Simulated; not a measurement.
# Ba2Bi: the cost of one run

Computed with an electronic-structure code (DFT PBE, scalar-relativistic, plane waves, PAW, unless a step's input says otherwise).

1 further run of the same task is left out (it didn't finish).

## (1) The starting structure

Symmetry: I4/mmm, No. 139, tetragonal system. The conventional cell has a = 5.354 Å, b = 5.354 Å, c = 19.329 Å, α = 90.00°, β = 90.00°, γ = 90.00°. Around Ba (site symmetry mmm) lie 4 Bi at 3.73 Å and 4 Ba at 3.79 Å. Around Ba (site symmetry 4mm) lie 5 Bi at 3.59 to 3.89 Å. Bi (site symmetry 4mm) is surrounded by 9 Ba at 3.59 to 3.89 Å.

As a file:

```cif
data_structure
_symmetry_space_group_name_H-M 'P 1'
_symmetry_Int_Tables_number 1
_cell_length_a 10.3797
_cell_length_b 10.3797
_cell_length_c 10.3797
_cell_angle_alpha 150.107
_cell_angle_beta 150.107
_cell_angle_gamma 42.784
_cell_volume 277.06
loop_
_atom_site_label
_atom_site_type_symbol
_atom_site_fract_x
_atom_site_fract_y
_atom_site_fract_z
_atom_site_occupancy
Ba1 Ba 0.00000 0.50000 0.50000 1
Ba2 Ba 0.67998 0.67998 0.00000 1
Ba3 Ba 0.32002 0.32002 0.00000 1
Ba4 Ba 0.50000 0.00000 0.50000 1
Bi1 Bi 0.86589 0.86589 0.00000 1
Bi2 Bi 0.13411 0.13411 0.00000 1
```

The structure comes from the Materials Project (structure only).

(A quick probe on a coarse mesh, which set the mesh and smearing, is not shown.)

## (3) Relaxing cell and atoms

The input, input.yaml:

```yaml
crystal:
  lattice:
    - [-2.6770856765, 2.6770856765, 9.6645739641]
    - [2.6770856765, -2.6770856765, 9.6645739641]
    - [2.6770856765, 2.6770856765, -9.6645739641]
  atoms:
    - { symbol: Ba, position: [0.0, 0.5, 0.5] }
    - { symbol: Ba, position: [0.67997654, 0.67997654, 0.0] }
    - { symbol: Ba, position: [0.32002346, 0.32002346, 0.0] }
    - { symbol: Ba, position: [0.5, 0.0, 0.5] }
    - { symbol: Bi, position: [0.86589182, 0.86589182, 0.0] }
    - { symbol: Bi, position: [0.13410818, 0.13410818, 0.0] }
basis:
  ecutwfc: 420
kpoints:
  mp_grid: { grid: [10, 10, 10] }
hamiltonian:
  xc: pbe
scf:
  occupations: { method: gaussian, width: 0.1 }
output:
  forces: true
  stress: true
  eigenvalues: true
  write_density: true
  write_potential: true
  elf: true
  volumetric_format: npy
relax:
  adjacent_minimum: "off"
  f_tol: 0.005
  max_steps: 80
  cell: { stress_tol: 0.05 }
```

Launch:

```console
$ dft run input.yaml --threads 4 --pin off --max-ram 10240MiB --backend cpu --events-out ev --progress --plain --runs-dir out
```

**Question.** How long does this run take on 4 threads of Arm Neoverse V1, shared host, and how much memory does it need?

About 91 s, with a peak of 1.3 GiB.
